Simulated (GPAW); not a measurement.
# LiO (P1) in GPAW: convergence with k mesh

Aim: find how far k mesh must go before the results for LiO settle, at PBE. This setting moves, with any that are tied to it; all else stays.

Program: GPAW 26.7.0. These are calculated values, not measurements. Logs are shortened: lines on timing, memory, paths and dates and some standing lists are left out, and cuts for length are marked. The log counts tension as positive stress, the text compression.

### Step 1. The cell of the first run

The typed cell holds 2 atoms: a = 2.672 Å, b = 2.672 Å, c = 2.132 Å, α = 90.00°, β = 90.00°, γ = 90.00°.

The cell comes from a database or a generator and needn't be the stable form of this composition.

The cell isn't the ideal one: atoms moved at random, drawn with an rms of 0.1 Å.

### Step 2. With k mesh 2 × 2 × 3

Input file run.py:

```python
from ase import Atoms
from ase.dft.bandgap import bandgap
from ase.io import write
from ase.units import GPa
from gpaw import GPAW, PW

atoms = Atoms(['O', 'Li'],
              cell=[[2.671606, 0.0, 0.0],
                    [0.0, 2.671606, 0.0],
                    [0.0, 0.0, 2.131882]],
              scaled_positions=[[0.458774, 0.503457, 0.486642],
                                [0.023277, 0.010338, 0.049247]],
              pbc=True)

calc = GPAW(mode=PW(800),
            xc='PBE',
            kpts={'size': (2, 2, 3), 'gamma': True},
            occupations={'name': 'fermi-dirac', 'width': 0.05},
            nbands=11,
            convergence={'density': 1e-05, 'energy': 1e-05},
            maxiter=100,
            txt='gpaw.txt')
atoms.calc = calc
energy = atoms.get_potential_energy()
forces = atoms.get_forces()
stress = atoms.get_stress()
calc.write('gs.gpw')
write('result.traj', atoms)
print(f'Energy: {energy:.6f} eV')
print('Forces (eV/A):')
print(forces.round(4))
print('Stress (GPa):', (stress / GPa).round(3))
print('Fermi level:', round(calc.get_fermi_level(), 4), 'eV')
print(f'Gap: {bandgap(calc)[0]:.4f} eV, direct: {bandgap(calc, direct=True)[0]:.4f} eV')
```

Potentials or basis: GPAW PAW data sets (gpaw-data 1.2.1), pw.

Started as:

```bash
$ OMP_NUM_THREADS=1 python run.py
```

Run time: 2 s. Hardware: 1 thread of Arm Neoverse V2, shared host; peak memory 0.12 GiB.

Results:

```
Free energy            : -9.1533 eV
Pressure               : 2.4 GPa
Largest force          : 0.327 eV/Å
Band gap on the k mesh : none (metal or under the smearing width)
```

### Step 3. With k mesh 3 × 3 × 4

run.py: that of step 2 with these lines changed.

```diff
@@ -16,3 +16,3 @@
             xc='PBE',
-            kpts={'size': (2, 2, 3), 'gamma': True},
+            kpts={'size': (3, 3, 4), 'gamma': True},
             occupations={'name': 'fermi-dirac', 'width': 0.05},
```

Potentials or basis: GPAW PAW data sets (gpaw-data 1.2.1), pw.

Started as:

```bash
$ OMP_NUM_THREADS=1 python run.py
```

Run time: 3 s. Hardware: 1 thread of Arm Neoverse V2, shared host; peak memory 0.13 GiB.

Results:

```
Free energy            : -9.1446 eV
Pressure               : 2.6 GPa
Largest force          : 0.404 eV/Å
Band gap on the k mesh : none (metal or under the smearing width)
```

### Step 4. With k mesh 4 × 4 × 5

run.py: that of step 3 with these lines changed.

```diff
@@ -16,3 +16,3 @@
             xc='PBE',
-            kpts={'size': (3, 3, 4), 'gamma': True},
+            kpts={'size': (4, 4, 5), 'gamma': True},
             occupations={'name': 'fermi-dirac', 'width': 0.05},
```

Started as:

```bash
$ OMP_NUM_THREADS=1 python run.py
```

It took 5.5 s on 1 thread of Arm Neoverse V2, shared host; peak memory 0.13 GiB.

What came out:

- Free energy: -8.9544 eV
- Pressure: 4.3 GPa
- Largest force: 0.417 eV/Å
- Band gap on the k mesh: none (metal or under the smearing width)

### Step 5. With k mesh 5 × 5 × 6

run.py: that of step 4 with these lines changed.

```diff
@@ -16,3 +16,3 @@
             xc='PBE',
-            kpts={'size': (4, 4, 5), 'gamma': True},
+            kpts={'size': (5, 5, 6), 'gamma': True},
             occupations={'name': 'fermi-dirac', 'width': 0.05},
```

Started as:

```bash
$ OMP_NUM_THREADS=1 python run.py
```

Wall time 9 s (1 thread of Arm Neoverse V2, shared host); peak memory 0.14 GiB.

It converged, with:

* Free energy: -8.9757 eV
* Pressure: 3.1 GPa
* Largest force: 0.402 eV/Å
* Band gap on the k mesh: none (metal or under the smearing width)

### Step 6. With k mesh 6 × 6 × 8

run.py: that of step 5 with these lines changed.

```diff
@@ -16,3 +16,3 @@
             xc='PBE',
-            kpts={'size': (5, 5, 6), 'gamma': True},
+            kpts={'size': (6, 6, 8), 'gamma': True},
             occupations={'name': 'fermi-dirac', 'width': 0.05},
```

Potentials or basis: GPAW PAW data sets (gpaw-data 1.2.1), pw.

Started as:

```bash
$ OMP_NUM_THREADS=1 python run.py
```

Run time: 16 s. Hardware: 1 thread of Arm Neoverse V2, shared host; peak memory 0.16 GiB.

Results (log left out):

```
Free energy            : -9.1354 eV
Pressure               : 1.2 GPa
Largest force          : 0.395 eV/Å
Band gap on the k mesh : none (metal or under the smearing width)
```

### Step 7. With k mesh 8 × 8 × 9

run.py: that of step 6 with these lines changed.

```diff
@@ -16,3 +16,3 @@
             xc='PBE',
-            kpts={'size': (6, 6, 8), 'gamma': True},
+            kpts={'size': (8, 8, 9), 'gamma': True},
             occupations={'name': 'fermi-dirac', 'width': 0.05},
```

Started as:

```bash
$ OMP_NUM_THREADS=1 python run.py
```

It took 31 s on 1 thread of Arm Neoverse V2, shared host; peak memory 0.21 GiB.

The run converged. Its results:

```yaml
Free_energy: -9.1052 eV
Pressure: 2.2 GPa
Largest_force: 0.401 eV/Å
Band_gap_on_the_k_mesh: none (metal or under the smearing width)
```

### Step 8. With k mesh 9 × 9 × 11

run.py: that of step 7 with these lines changed.

```diff
@@ -16,3 +16,3 @@
             xc='PBE',
-            kpts={'size': (8, 8, 9), 'gamma': True},
+            kpts={'size': (9, 9, 11), 'gamma': True},
             occupations={'name': 'fermi-dirac', 'width': 0.05},
```

Started as:

```bash
$ OMP_NUM_THREADS=1 python run.py
```

It took 46 s on 1 thread of Arm Neoverse V2, shared host; peak memory 0.25 GiB.

Results (log left out):

| Quantity | Value |
| --- | --- |
| Free energy | -9.0526 eV |
| Pressure | 2.6 GPa |
| Largest force | 0.404 eV/Å |
| Band gap on the k mesh | none (metal or under the smearing width) |

### Step 9. With k mesh 11 × 11 × 13

run.py: that of step 8 with these lines changed.

```diff
@@ -16,3 +16,3 @@
             xc='PBE',
-            kpts={'size': (9, 9, 11), 'gamma': True},
+            kpts={'size': (11, 11, 13), 'gamma': True},
             occupations={'name': 'fermi-dirac', 'width': 0.05},
```

Potentials or basis: GPAW PAW data sets (gpaw-data 1.2.1), pw.

Started as:

```bash
$ OMP_NUM_THREADS=1 python run.py
```

gpaw.txt:

```text
__  _  _
 | _ |_)|_||  |
 |__||  | ||/\| - 26.7.0

Input parameters:
  mode=PW(ecut=800.0),
  convergence={'density': 1e-05, 'energy': 1e-05},
  kpts=MonkhorstPack(size=(11, 11, 13), gamma=True),
  maxiter=100,
  nbands=11,
  occupations=Occupations(name='fermi-dirac', width=0.05),
  xc=XC(name='PBE')

Diagonalizing LCAO Hamiltonian
Converting LCAO to pw mode
   .------.
  /|      |
 * |      |
 | .-O----.
 |/      /
 Li-----*

Atoms  # Å, Bohr magnetons
|   | symbol |        x |        y |        z |    initial magnetic moments |
|---|--------|----------|----------|----------|-----------------------------|
| 0 |      O | 1.225663 | 1.345039 | 1.037463 | ( 0.0000,  0.0000,  0.0000) |
| 1 |     Li | 0.062187 | 0.027619 | 0.104989 | ( 0.0000,  0.0000,  0.0000) |

Unit cell  # Å
| periodic |        x |        y |        z |  lengths |    angles |
|----------|----------|----------|----------|----------|-----------|
|      yes | 2.671606 | 0.000000 | 0.000000 | 2.671606 | 90.000000 |
|      yes | 0.000000 | 2.671606 | 0.000000 | 2.671606 | 90.000000 |
|      yes | 0.000000 | 0.000000 | 2.131882 | 2.131882 | 90.000000 |

Number of symmetries: 1
Symmetry operations  # r_c * U_cc + t_c -> r_c
|   | kind |            matrix            |
|---|------|------------------------------|
| 0 |  E   |  1, 0, 0,  0, 1, 0,  0, 0, 1 |

BZ-sampling:
  Number of BZ points: 1573
  Number of IBZ points: 787

  Monkhorst-Pack size: [11, 11, 13]
  Monkhorst-Pack shift: [0, 0, 0]

K-points  # in reciprocal-cell coordinates
|     |                                coordinates |     weight |
|-----|--------------------------------------------|------------|
|   0 | (  0.00000000,   0.00000000,   0.00000000) | 0.00063573 |
|   1 | (  0.00000000,   0.00000000,   0.07692308) | 0.00127146 |
|   2 | (  0.00000000,   0.00000000,   0.15384615) | 0.00127146 |
|   3 | (  0.00000000,   0.00000000,   0.23076923) | 0.00127146 |
|   4 | (  0.00000000,   0.00000000,   0.30769231) | 0.00127146 |
|   5 | (  0.00000000,   0.00000000,   0.38461538) | 0.00127146 |
|   6 | (  0.00000000,   0.00000000,   0.46153846) | 0.00127146 |
|   7 | (  0.00000000,   0.09090909,  -0.46153846) | 0.00127146 |
|   8 | (  0.00000000,   0.09090909,  -0.38461538) | 0.00127146 |
|   9 | (  0.00000000,   0.09090909,  -0.30769231) | 0.00127146 |
| ... |                                            |            |
| 786 | (  0.45454545,   0.45454545,   0.46153846) | 0.00127146 |

Plane wave coefficients: 802
Cutoff: 800.0 eV

Spin-components: 1 (collinear spins)
Bands:           11
Projectors:      8
Spin-degeneracy: 2
Datatype:        complex128

Parallelization:
  kpt:    1
  domain: 1
  band:   1

Density:
  Valence electrons: 7.0
  Components: 1
  Grid points: [18 18 14]
  Charge: 0.0  # |e|

Potential:
  Grid points: [18 18 14]

species:
  O:
    name:    Oxygen
    Z:       8.0
    valence: 6
    core:    2
    charge:  0.0  # [|e|]
    compensation charges:
      type: gauss
      rc: 0.21  # [Å]
      lmax: 2
    cutoffs:
      filter: 1.17  # [Å]
      core: 0.83  # [Å]
    projectors
    | kind |    occ | energy [eV] | rcut [Å] |
    |------|--------|-------------|----------|
    |   2s |  2.000 |     -23.961 |    0.688 |
    |   2p |  4.000 |      -9.029 |    0.598 |
    |    s |        |       3.251 |    0.688 |
    |    p |        |      18.182 |    0.598 |
    |    d |        |       0.000 |    0.619 |

    Using partial waves for O as LCAO basis

  Li:
    name:    Lithium
    Z:       3.0
    valence: 1
    core:    2
    charge:  0.0  # [|e|]
    compensation charges:
      type: gauss
      rc: 0.33  # [Å]
      lmax: 2
    cutoffs:
      filter: 1.91  # [Å]
      core: 2.55  # [Å]
    projectors
    | kind |    occ | energy [eV] | rcut [Å] |
    |------|--------|-------------|----------|
    |   2s |  1.000 |      -2.874 |    1.058 |
    |   2p |  0.000 |      -1.090 |    1.058 |
    |    s |        |      24.337 |    1.058 |

    Using partial waves for Li as LCAO basis

Reference energy: -2243.640121  # eV

eigensolver:
  PPCG
  Converge bands: occupied
  niter=2

density mixing:
  MSR1-Mixer
  Pratt-step length: 0.05
  Maximum mixing coefficient: 0.75
  Old densities: 10
  SVD Regularization: 0.005
  Good broyden scale: 1.0
  Trust region scale: 1.0
  Backstep threshold: 4.0
  History deletion threshold: 6.0
  Fourier metric: weight=20.0, sigma=0.015

occupation numbers:
  Fermi-Dirac:
    width: 0.0500  # eV

poisson solver:
  ecut: 6400.0  # eV

xc functional:
  name: PBE with 2 nearest neighbor stencil

convergence criteria:
- Maximum integral of absolute [dens]ity change: 1e-05 electrons / valence electron
- Maximum [total energy] change in last 3 cyles: 1e-05 eV / valence electron
- Maximum integral of absolute [eigenst]ate change: 4e-08 eV^2 / valence electron
maximum number of iterations: 100

SCF iterations
|iter     | |      energy | eigst |  dens |
|---------|-|-------------|-------|-------|
|iter:   1| |   -9.250234 | -0.10 |       |
|iter:   2| |   -9.222313 | -3.05 | -1.03 |
|iter:   3| |   -9.088241 | -2.08 | -1.06 |
|iter:   4| |   -9.086952 | -3.30 | -1.68 |
|iter:   5| |   -9.086967 | -4.41 | -2.31 |
|iter:   6| |   -9.087022 | -5.62 | -2.82 |
|iter:   7| |   -9.087019c| -6.92 | -3.58 |
|iter:   8| |   -9.087019c| -8.62c| -4.40 |
|iter:   9| |   -9.087019c| -8.34c| -5.08c|

Converged in 9 steps
Energy contributions relative to reference atoms: (reference = -2243.640121)

Energy contributions:
  Kinetic:          10.543529
  Coulomb:         -10.295727
  Zero:              0.229682
  External:          0.000000
  Xc:               -9.561564
  Entropy:          -0.005878
  Spinorbit:         0.000000
  ----------------------------
  Free energy:      -9.089958
  Extrapolated:     -9.087019

dipole moment: (-1.425154, -1.487315, -1.099548)  # |e|*Ang

Fermi level: 2.813
Eigenvalues  # (at kpt = [0.000, 0.000, 0.000])
| band index |      eig [eV] | occ [0-2] |
|------------|---------------|-----------|
|          0 |       -15.551 |     2.000 |
|          1 |         1.441 |     2.000 |
|          2 |         1.525 |     2.000 |
|          3 |         4.634 |     0.000 |
|          4 |        11.210 |     0.000 |
|          5 |        17.438 |     0.000 |
|          6 |        22.074 |     0.000 |
|          7 |        22.670 |     0.000 |
|          8 |        24.916 |     0.000 |
|          9 |        30.490 |     0.000 |
|         10 |        35.069 |     0.000 |

No gap
No difference between direct/indirect transitions

Forces  # eV/Ang
|        x |        y |        z |
|----------|----------|----------|
|  0.34176 |  0.04784 |  0.18945 |  # O    0
| -0.34227 | -0.04817 | -0.18901 |  # Li   1

Stress tensor  # eV/Ang^3
|         x |         y |         z |
|-----------|-----------|-----------|
| -0.027421 | -0.002969 | -0.011047 |
| -0.002969 | -0.036373 | -0.001435 |
| -0.011047 | -0.001435 |  0.032192 |

# Writing to gs.gpw (mode='')
```

Wall time 81 s (1 thread of Arm Neoverse V2, shared host); peak memory 0.36 GiB.

What came out:

| Quantity | Value |
| --- | --- |
| Free energy | -9.0900 eV |
| Pressure | 1.7 GPa |
| Largest force | 0.394 eV/Å |
| Band gap on the k mesh | none (metal or under the smearing width) |

### Step 10. Summary

```csv
k mesh,"energy less the tightest run, at zero smearing (meV/atom)",pressure (GPa),largest force (eV/Å),SCF cycles,CPU time (s),peak memory (GiB)
2 × 2 × 3,-27.36,2.43,0.327,10,2,0.12
3 × 3 × 4,-25.16,2.60,0.404,9,3,0.13
4 × 4 × 5,68.62,4.31,0.417,9,5.5,0.13
5 × 5 × 6,59.18,3.12,0.402,9,9,0.14
6 × 6 × 8,-23.17,1.21,0.395,9,16,0.16
8 × 8 × 9,-7.57,2.15,0.401,9,31,0.21
9 × 9 × 11,20.15,2.60,0.404,9,46,0.25
11 × 11 × 13,0.00,1.69,0.394,9,81,0.36
```

Not settled before the last step: the energy (to 1 meV/atom), the pressure (to 0.1 GPa), the largest force (to 0.005 eV/Å). Meshes of other sizes hit other points, so gaps and Fermi surfaces needn't settle smoothly. The tightest run that finished is the yardstick and may itself not be fully converged.

Caveats: an odd number of electrons without spin polarisation forces a metal; a magnetic or distorted state may lie lower.
